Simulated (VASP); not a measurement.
Write the native input for VASP 6.6.1 that does the following.

```
Task                   : single point
Functional             : PBE
Potentials or basis    : VASP PAW PBE potentials, release 64 (H, F)
Cutoff                 : 520 eV
k mesh                 : 12 × 12 × 12
Occupations            : gaussian, width 0.02 eV
Spin                   : no spin polarisation
Dipole correction      : no
Further INCAR settings : ALGO = Normal; EDIFF = 1e-06; NBANDS = 11
```

The structure of HF lies in POSCAR:

```
HF
1.0
    0.0000000000      2.1029396786      2.1029396786
    2.1029396786      0.0000000000      2.1029396786
    2.1029396786      2.1029396786      0.0000000000
H F
1 1
Direct
    0.0000000000      0.0000000000      0.0000000000
    0.5000000000      0.5000000000      0.5000000000
```

The real solid is made of molecules; this cell is a model form.

The cell isn't the ideal one: Cl replaced by F, lengths x 0.797, strained and moved within the space group.

These files were run (other wordings do the same):

INCAR

```
SYSTEM = HF
PREC = Accurate ; ENCUT = 520
EDIFF = 1E-6 ; ISMEAR = 0
SIGMA = 0.02 ; LREAL = .FALSE.
LASPH = .TRUE. ; NELM = 100
ALGO = Normal ; ISIF = 2
LWAVE = .FALSE. ; LCHARG = .FALSE.
GGA = PE ; NBANDS = 11
```

KPOINTS

```
regular mesh
0
G
  12 12 12
  0 0 0
```

Potentials or basis: VASP PAW PBE potentials, release 64 (H, F).

Command:

```console
$ cat potpaw_PBE.64/H/POTCAR potpaw_PBE.64/F/POTCAR > POTCAR
$ mpirun -np 1 vasp_std > vasp.out
```

Results of the run:

```yaml
Pressure: -23.7 GPa
Band_gap_on_the_k_mesh: 0.74 eV, direct
```

Caveat: so large a pressure means that the cell lies far from this level's equilibrium, or that cutoff or potentials fall short.

Wall time 4.7 s on 1 thread of Intel(R) Xeon(R) 6975P-C (Granite Rapids), on a shared host, peak memory 0.14 GiB.
